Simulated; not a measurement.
# LaS: one input, then a changed one

The cell is COD entry 9008660, as deposited and not checked against the literature; nothing was relaxed. It is an old determination, and later ones may differ. The listed cell was then made from it by scaling, straining or moving an atom.

First run: DFT, PBE, PAW with the program's default frozen-core files, scalar-relativistic.

Command: `dft run input.yaml --threads 1 --pin off --max-ram 2048MiB --backend cpu --events-out ev --progress --plain --runs-dir out` The run took about 3.8 s on 1 thread of a shared machine.

```yaml
crystal:
  lattice:
    - [0.0, 2.9782890543, 2.9782890543]
    - [2.9782890543, 0.0, 2.9782890543]
    - [2.9782890543, 2.9782890543, 0.0]
  atoms:
    - { symbol: La, position: [0.0, 0.0, 0.0] }
    - { symbol: S, position: [0.5, 0.5, 0.5] }
kpoints:
  mp_grid: { grid: [9, 9, 9] }
scf:
  occupations: { method: fermi_dirac, width: 0.03 }
hamiltonian:
  xc: pbe
  pseudopotentials: { kind: paw }
output:
  forces: true
  stress: true
  eigenvalues: true
  efg: { contact_densities: true }
```

Result: converged; pressure -2.80 GPa; 6 SCF iterations.

No spin–orbit coupling, which matters for the heavy atoms here.

The input is then changed:

```diff
@@ -10,5 +10,5 @@
   mp_grid: { grid: [9, 9, 9] }
 scf:
-  occupations: { method: fermi_dirac, width: 0.03 }
+  occupations: { method: tetrahedron }
 hamiltonian:
   xc: pbe
```

Problem. Predict the outcome of the changed run.

Solution. It converged; energy at zero smearing +2.9 meV/atom from the first run; pressure -2.78 GPa; 6 SCF iterations.

The results part of its log:

```
SCF 1 converged in 6 iterations: F = -7156.483882 eV  dr2 = 8.21e-9
  greatest PAW one-centre occupation: 0.971 electrons in one spin orbital (limit 2), on the La atom at site 0 (counted from 0), in its partial waves of l = 0
SCF converged after 6 iterations
Stability not checked: this state was not tested for a lower state beside it, because cold or Methfessel-Paxton smearing, or corrected tetrahedra, fill the levels in a way that the test cannot read (fill_not_monotonic; see scf.lower_state_search)
Free energy (F): -7156.483882 eV
Harris-Foulkes:  -7156.483882 eV  (|F-HF|=8.86e-9)
Internal energy: -7156.483884 eV  (E = F + TS)
E sigma→0 (E₀):  -7156.483882 eV
Entropy (-TS):   0.000002 eV (0.001 meV/atom)
Fermi energy:    11.118120 eV
--- Per-component energies (eV) ---
  E_band       = -32.499930
  E_kinetic    = 298.920902
  E_local      = -412.420017  (includes V_loc(G=0)·N_el)
  E_nonlocal   = 124.724062
  E_hartree    = 130.763121
  E_xc         = -236.939424
  E_vxc        = -235.726875  (∫ρ·V_xc dr)
  E_paw        = -6017.601433  (= ΣΔE_a)
  E_vpaw       = -69.524959  (= ΣTr[D̂ρ^β])
  E_aug_tail   = 0.000001  (compensation charges beyond the density's cutoff)
  E_ewald      = -1043.931098
  E_smearing   = 0.000002  (= −TS)
  E_closure    = 0.000000  (closes the sum)
  Σ components = -7156.483882   (vs F -7156.483882, Δ=0.00e0)
--- Forces (eV/Å), atoms counted from 1 ---
  atom   1  La    -0.00000000     0.00000000     0.00000000
  atom   2  S      0.00000000    -0.00000000     0.00000000
  max |Σ_I F_I| component: 3.57e-30 eV/Å
--- Stress (GPa, compression-positive) ---
       -2.784814      -0.000000       0.000000
       -0.000000      -2.784814      -0.000000
       -0.000000      -0.000000      -2.784814
  P = ⅓ Tr σ = -2.7848 GPa (-27.848 kbar)
--- PAW observables at the nuclei: V_zz in 10²¹ V/m², potentials from the cell's mean, atoms counted from 1 ---
  atom   1  La V_zz =    +0.000000   η = 0.0000   by run symmetry: forbidden
            electrostatic potential = -9875.277617 V   contact ρ = 2247054.630151 e/Å³
  atom   2  S  V_zz =    -0.000000   η = 0.0000   by run symmetry: forbidden
            electrostatic potential = -1637.432127 V   contact ρ = 19765.673013 e/Å³
--- Band table (eV; the first three rows and the last of 35) ---
  k-point 0: bands = ["-22.1317", "-5.6564", "-5.6564", "-5.6564", "-2.7304", "7.8388", "7.8388", "7.8388", "11.3221", "11.3221", "11.3221", "12.2309", "12.2309"]
  k-point 1: bands = ["-22.1248", "-5.8106", "-5.6622", "-5.6622", "-2.5470", "7.4452", "7.6149", "7.6149", "11.2546", "11.4816", "11.4816", "12.4291", "12.4291"]
  k-point 2: bands = ["-22.1073", "-6.1423", "-5.6769", "-5.6769", "-2.1375", "6.6573", "7.1547", "7.1547", "11.2985", "11.8744", "11.8744", "12.6207", "12.6207"]
  k-point 34: bands = ["-22.0553", "-6.1903", "-6.0222", "-5.9496", "-2.1219", "6.4637", "7.1727", "7.3152", "11.2370", "11.8651", "12.6043", "12.6127", "12.6824"]
```
